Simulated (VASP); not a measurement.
VN:

```
V N
1.0
     0.00000    2.06400    2.06400
     2.06400    0.00000    2.06400
     2.06400    2.06400    0.00000
V N
1 1
Direct
  0.00000 0.00000 0.00000
  0.50000 0.50000 0.50000
```

- Program: VASP 6.6.1
- Task: relaxation of cell and atoms
- Functional: LDA
- Potentials or basis: VASP PAW LDA potentials, release 64 (V_sv, N)
- Cutoff: 600 eV
- k mesh: 16 × 16 × 16
- Occupations: methfessel-paxton, width 0.1 eV
- Spin: no spin polarisation

At the start: pressure -19.3 GPa; volume 8.79 Å³/atom.

**Question.** Where does the relaxation end?

**Answer.** Over 4 steps the energy falls by 32.5 meV/atom and the volume is 8.28 Å³/atom (-5.8 %); space group Fm-3m (No. 225, to 0.05 Å).

The path:
| step | energy change (eV) | largest force (eV/Å) | pressure (GPa) | volume (Å³) |
| --- | --- | --- | --- | --- |
| 1 | 0.0000 | 0.0000 | -19.29 | 17.59 |
| 2 | 0.1278 | 0.0000 | 43.85 | 15.03 |
| 3 | -0.0648 | 0.0000 | -0.67 | 16.59 |
| 4 | -0.0649 | 0.0000 | -0.09 | 16.56 |

Final structure:
```
CELL_PARAMETERS angstrom
0.00000 2.02320 2.02320
2.02320 0.00000 2.02320
2.02320 2.02320 0.00000
ATOMIC_POSITIONS crystal
V 0.00000 0.00000 0.00000
N 0.50000 0.50000 0.50000
```

Caveat: the run has no spin polarisation.

Time and hardware: the LDA cell relaxation behind this (2 atoms in its input) took 85 s of wall time on one MPI rank of Intel Xeon Platinum 8259CL (Skylake/Cascade Lake). The command was `mpirun -np 1 vasp_std > vasp.out`. The host was shared with other jobs, which can slow a run.
